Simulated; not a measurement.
## SrHfO3: checking a database structure before trusting its electric field gradients

The cell is an entry of the Crystallography Open Database (COD).

Space group Cmcm (No. 63); a = 8.1741, b = 8.1974, c = 8.1797 Å.

| site | Wyckoff | site symmetry | x | y | z |
| --- | --- | --- | --- | --- | --- |
| Sr1 | 4c | m2m | 0.5000 | 0.4380 | 0.2500 |
| Sr3 | 4c | m2m | 0.5000 | 0.0010 | 0.2500 |
| Hf | 8d | -1 | 0.2500 | 0.2500 | 0.0000 |
| O9 | 8g | ..m | 0.2810 | 0.2660 | 0.2500 |
| O13 | 8f | m.. | 0.5000 | 0.7410 | 0.0410 |
| O17 | 8e | 2.. | 0.2740 | 0.0000 | 0.0000 |

One atom of each set is listed; the run and its k-mesh use a cell of 20 atoms with edges of 5.79, 5.79, 8.18 Å.

The numbers come from a DFT calculation (PBE, plane waves and PAW, scalar-relativistic, 420 eV cutoff, Γ-centred 4×4×3 k-points, Fermi–Dirac smearing 0.02 eV).

**Question.** Do the atoms and the cell lie near the calculated equilibrium?

**Answer.** No. The largest force is 3.2 eV/Å, on atom 1 (Sr: 2 O at 2.28 Å, angle 104°; also 8 O at 2.80–3.08 Å), and the pressure is 8.2 GPa. Such values can come from imprecise or misplaced coordinates, missing atoms or a wrong setting of the space group; the run alone doesn't tell which, and gradients calculated on this entry can't be taken for those of the compound at ambient conditions.

Timing: the run behind this (20 atoms in its input) took 39 s (wall time) on one thread of Intel Xeon Platinum 8488C (Sapphire Rapids). Launch command: `dft run input.yaml --threads 1 --pin off --max-ram 3072MiB --backend cpu --events-out ev --progress --plain --runs-dir out`. The host was shared, and the program was a development build.
